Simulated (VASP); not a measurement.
Crystal: Sr3AsN.

```xyz
5
Lattice="5.0957 0.0000 0.0000 0.0000 5.0957 0.0000 0.0000 0.0000 5.0957" Properties=species:S:1:pos:R:3 pbc="T T T"
Sr    2.5478    2.5478    0.0000
Sr    2.5478    0.0000    2.5478
Sr    0.0000    2.5478    2.5478
As    0.0000    0.0000    0.0000
N     2.5478    2.5478    2.5478
```

The cell comes from a database or a generator and needn't be the stable form of this composition.

| Item | Value |
| --- | --- |
| Program | VASP 6.6.1 |
| Task | single point |
| Functional | PBE |
| Potentials or basis | VASP PAW PBE potentials, release 64 (Sr_sv, As, N) |
| Cutoff | 520 eV |
| k mesh | 5 × 5 × 5 |
| Occupations | fermi-dirac, width 0.05 eV |
| Spin | no spin polarisation |

On this cell: pressure 0.8 GPa; largest force zero by symmetry; band gap on the k mesh 0.44 eV, direct.

The same run follows on a disturbed copy (atoms moved at random, drawn with an rms of 0.05 Å):

```xyz
5
Lattice="5.0957 0.0000 0.0000 0.0000 5.0957 0.0000 0.0000 0.0000 5.0957" Properties=species:S:1:pos:R:3 pbc="T T T"
Sr    2.5533    2.5170    0.0114
Sr    2.5776   -0.0004    2.5072
Sr    0.0441    2.5705    2.5802
As    0.0106    0.0233    0.0063
N     2.5392    2.6072    2.5739
```

Question: What changes?

Answer: The energy moves by +2.8 meV/atom; pressure 0.8 GPa; largest force 0.261 eV/Å; band gap on the k mesh 0.46 eV, direct.

Forces on the atoms (eV/Å):
```
Sr   0.075  0.050 -0.057
Sr   0.050  0.111  0.084
Sr  -0.261 -0.008  0.008
As   0.003  0.030  0.027
N    0.133 -0.183 -0.062
```

Stress tensor (GPa, compression positive):
```
 0.88  0.00  0.00
 0.00  0.86 -0.01
 0.00 -0.01  0.72
```

Caveats: an odd mesh through Γ misses points on the zone boundary, where band edges often lie.

Run times: of two timed runs behind this (PBE single point; inputs of 5 atoms), the shorter took 50 s of wall time and the longer 4.7 min, on one MPI rank of Intel Xeon Platinum 8488C (Sapphire Rapids). Launch command: `mpirun -np 1 vasp_std > vasp.out`. The hosts were shared with other jobs.
